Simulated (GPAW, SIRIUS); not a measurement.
This is a calculation of TaRu for GPAW 26.7.0 (ASE script). The cell comes from a database or a generator and needn't be the stable form of this composition.

File run.py:

```python
from ase import Atoms
from ase.dft.bandgap import bandgap
from ase.io import write
from ase.units import Bohr, GPa
from gpaw import GPAW, PW, setup_paths
from gpaw.elf import elf_from_dft_calculation

setup_paths.insert(0, '.')

atoms = Atoms(['Ta', 'Ru'],
              cell=[[1.654122, -2.341613, 0.0],
                    [1.654122, 2.341613, 0.0],
                    [0.0, 0.0, 4.162423]],
              scaled_positions=[[0.5, 0.5, 0.5],
                                [0.0, 0.0, 0.0]],
              pbc=True)

calc = GPAW(mode=PW(600),
            xc='PBEsol',
            kpts={'size': (10, 10, 7), 'gamma': True},
            occupations={'name': 'fermi-dirac', 'width': 0.05},
            nbands=28,
            convergence={'density': 1e-05, 'energy': 1e-05},
            maxiter=150,
            txt='gpaw.txt')
atoms.calc = calc
energy = atoms.get_potential_energy()
forces = atoms.get_forces()
stress = atoms.get_stress()
calc.write('gs.gpw')
write('result.traj', atoms)
print(f'Energy: {energy:.6f} eV')
print('Forces (eV/A):')
print(forces.round(4))
print('Stress (GPa):', (stress / GPa).round(3))
print('Fermi level:', round(calc.get_fermi_level(), 4), 'eV')
print(f'Gap: {bandgap(calc)[0]:.4f} eV, direct: {bandgap(calc, direct=True)[0]:.4f} eV')

# fields on the real-space grid
write('density.cube', atoms, data=calc.get_pseudo_density() * Bohr**3)
write('potential.cube', atoms, data=calc.get_electrostatic_potential())
write('elf.cube', atoms, data=elf_from_dft_calculation(calc).data)
```

Potentials or basis: PAW data sets generated in the run's folder for this functional, pw.

Command:

```console
$ gpaw-setup -f PBEsol Ru Ta
$ OMP_NUM_THREADS=1 python run.py
```

Problem. What does the same run look like in SIRIUS 7.12.0? Potentials or basis there: PseudoDojo 0.4.1 PBEsol standard (scalar relativistic), cutoff 1152 eV.

Solution. As run (cutoffs and basis follow the program's own potentials, and thresholds, step limits or extra output files can differ):

sirius.json

```json
{
  "control": {
    "processing_unit": "cpu",
    "verbosity": 2,
    "num_bands_to_print": 23,
    "print_forces": true,
    "print_stress": true
  },
  "parameters": {
    "electronic_structure_method": "pseudopotential",
    "xc_functionals": ["XC_GGA_X_PBE_SOL", "XC_GGA_C_PBE_SOL"],
    "gk_cutoff": 9.2,
    "pw_cutoff": 18.4,
    "ngridk": [10, 10, 7],
    "shiftk": [0, 0, 0],
    "smearing": "fermi_dirac",
    "smearing_width": 0.0018374661,
    "num_bands": 23,
    "num_mag_dims": 0,
    "num_dft_iter": 100,
    "energy_tol": 1e-08,
    "density_tol": 1e-06
  },
  "iterative_solver": {
    "type": "davidson",
    "min_tolerance": 1e-10
  },
  "mixer": {
    "type": "anderson",
    "beta": 0.7,
    "max_history": 8
  },
  "settings": {
    "tol_ne": 1e-10,
    "pseudo_grid_cutoff": 6.5
  },
  "unit_cell": {
    "lattice_vectors": [
      [3.125837556718, -4.425007259863, 0.0],
      [3.125837556718, 4.425007259863, 0.0],
      [0.0, 0.0, 7.865839484843]
    ],
    "atom_coordinate_units": "lattice",
    "atom_types": ["Ta", "Ru"],
    "atom_files": {
      "Ru": "Ru.json",
      "Ta": "Ta.json"
    },
    "atoms": {
      "Ta": [
        [0.5, 0.5, 0.5]
      ],
      "Ru": [
        [0.0, 0.0, 0.0]
      ]
    }
  }
}
```

Potentials or basis: PseudoDojo 0.4.1 PBEsol standard (scalar relativistic).

The run is started by

```bash
$ upf_to_json Ru.upf
$ upf_to_json Ta.upf
$ OMP_NUM_THREADS=1 sirius.scf --input=sirius.json --output=out.json --task=0
```

Both were run:

|  | GPAW | SIRIUS |
| --- | --- | --- |
| Pressure | -8.6 GPa | -8.6 GPa |

Pressure is positive in compression.

Wall time with 2 atoms in the input: PBEsol single point in GPAW, 96 s on one thread of Arm Neoverse V1. The hosts were shared with other jobs, which can slow a run.
